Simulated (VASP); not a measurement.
**LiO2: relaxation of cell and atoms with PBEsol**

LiO2:

```
Li O
1.0
     0.00000    2.27710    2.27710
     2.27710    0.00000    2.27710
     2.27710    2.27710    0.00000
Li O
1 2
Direct
  0.00000 0.00000 0.00000
  0.25000 0.25000 0.25000
  0.75000 0.75000 0.75000
```

| Item | Value |
| --- | --- |
| Program | VASP 6.6.1 |
| Task | relaxation of cell and atoms |
| Functional | PBEsol |
| Potentials or basis | VASP PAW PBE potentials, release 64 (Li_sv, O) |
| Cutoff | 600 eV |
| k mesh | 16 × 16 × 16 |
| Occupations | gaussian, width 0.1 eV |
| Spin | no spin polarisation |
| Dipole correction | no |
| Further INCAR settings | ALGO = Normal; EDIFF = 1e-06; IBRION = 2; EDIFFG = -0.005; NSW = 100; ISIF = 3 |

* Relaxed volume: 7.85 Å³/atom
* Relaxed cell: a = 3.217 Å, b = 3.217 Å, c = 3.217 Å, α = 60.00°, β = 60.00°, γ = 60.00°
* Space group after relaxing (to 0.05 Å): Fm-3m (No. 225)
* Energy gained by relaxing: 0.0 meV/atom
* Ionic steps: 4
* Pressure after relaxing: 0.0 GPa
* Band gap on the k mesh: none (metal or under the smearing width)

Final structure:
```xyz
3
Lattice="0.0000 2.2750 2.2750 2.2750 0.0000 2.2750 2.2750 2.2750 0.0000" Properties=species:S:1:pos:R:3 pbc="T T T"
Li    0.0000    0.0000    0.0000
O     1.1375    1.1375    1.1375
O     3.4125    3.4125    3.4125
```

Levels at points of the mesh, in eV from the Fermi level:
| k point | band 5 | band 6 | band 7 | band 8 | band 9 | band 10 |
| --- | --- | --- | --- | --- | --- | --- |
| (0.00, 0.00, 0.00) | -2.83 | -2.83 | 0.18 | 0.18 | 0.18 | 11.81 |
| (0.50, 0.00, 0.00) | -1.95 | -1.95 | -1.81 | -1.69 | -1.69 | 13.67 |
| (0.50, 0.50, 0.00) | -4.40 | -4.40 | 0.91 | 0.91 | 1.46 | 12.84 |

Run time: 71 s on 1 thread of Intel(R) Xeon(R) Platinum 8488C (Sapphire Rapids), with other jobs on the host, peak memory 0.18 GiB.

Caveat: the cutoff is under 1.25 times the usual one of these potentials, so pressure, stress and relaxed cells hold a basis-set (Pulay) error; the PAW data sets were made with another functional, which shifts forces and pressure a little; an odd number of electrons without spin polarisation forces a metal; a magnetic or distorted state may lie lower.
